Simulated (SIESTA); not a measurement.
## WO2 in SIESTA: convergence with Tolerance

Input of the first run (Tolerance 0.1); the others differ in this setting and in those tied to it:

Contents of WO2.fdf:

```
SystemName                      WO2
SystemLabel                     WO2
NumberOfSpecies                 2
NumberOfAtoms                   6
%block ChemicalSpeciesLabel
  1  74 W
  2   8 O
%endblock ChemicalSpeciesLabel

LatticeConstant                 1.0 Ang
%block LatticeVectors
     4.8600000000     0.0000000000     0.0000000000
     0.0000000000     4.8600000000     0.0000000000
     0.0000000000     0.0000000000     2.7700000000
%endblock LatticeVectors
AtomicCoordinatesFormat         Fractional
%block AtomicCoordinatesAndAtomicSpecies
     0.5016470000     0.4995410000     0.4984630000  1  W
    -0.0024390000     0.0045630000     0.0052700000  1  W
     0.7964090000     0.2053450000     0.5153960000  2  O
     0.6983600000     0.6861510000     0.0123740000  2  O
     0.2033230000     0.7965180000     0.4802910000  2  O
     0.2985080000     0.2956790000    -0.0011880000  2  O
%endblock AtomicCoordinatesAndAtomicSpecies

%block kgrid.MonkhorstPack
    3   0   0  0.0
    0   3   0  0.0
    0   0   6  0.0
%endblock kgrid.MonkhorstPack
XC.Functional                   LDA
XC.Authors                      PW92
PAO.BasisSize                   DZP
PAO.EnergyShift                 0.003 Ry
Mesh.Cutoff                     800 Ry
OccupationFunction              FD
ElectronicTemperature           0.05 eV
MaxSCFIterations                120
SCF.MustConverge                false
SCF.Mixer.Method                Pulay
SCF.Mixer.Weight                0.25
SCF.Mixer.History               8
SCF.DM.Tolerance                1.0e-01
SCF.H.Tolerance                 1.0e+00 eV
WriteForces                     true
Charge.Mulliken                 end
%block PAO.Basis
  W 5
  n=5 0 2
    3.045 0.000
  n=6 0 2
    7.565 0.000
  n=5 1 2
    3.655 0.000
  n=6 1 1
    7.565
  n=5 2 2
    6.615 0.000
%endblock PAO.Basis
```

Potentials or basis: PseudoDojo 0.4 standard (LDA files), DZP (energy shift 0.003 Ry; two zetas on semicore shells).

Run with:

```bash
$ siesta WO2.fdf > WO2.out 2>&1
```

The cell isn't the ideal one: atoms moved at random, drawn with an rms of 0.05 Å.

Hardware: 1 thread of Intel(R) Xeon(R) Processor @ 2.70GHz, with other jobs on the host.

Q: The values tried are 0.1, 0.01, 0.001, 0.0001, 1e-05, 1e-06, loosest first. From which on does the energy stay within 1 meV/atom of the tightest run that finished?

A: From 0.01 on.

```csv
Tolerance,"energy less the tightest run, at zero smearing (meV/atom)",pressure (GPa),largest force (eV/Å),SCF cycles,CPU time (s),peak memory (GiB)
0.1,11.29,16.38,5.298,3,81,0.47
0.01,0.01,14.23,5.522,8,91,0.48
0.001,0.00,14.21,5.524,10,110,0.48
0.0001,0.00,14.21,5.524,11,130,0.48
1e-05,0.00,14.21,5.525,13,120,0.48
1e-06,0.00,14.21,5.525,16,150,0.48
```

Against the tightest run, the pressure stays within 0.1 GPa from 0.01 on; the largest force stays within 0.005 eV/Å from 0.01 on. The tightest run that finished is the yardstick and may itself not be fully converged.

Caveat, for the tightest run too: the k mesh is coarse (spacing up to 0.43 Å⁻¹), so the values aren't converged; short orbitals over semicore shells can move pressures by several GPa; the basis of atomic orbitals isn't converged, which shifts pressures, moduli and gaps. The run has no spin-orbit coupling, so splittings on W are missing.
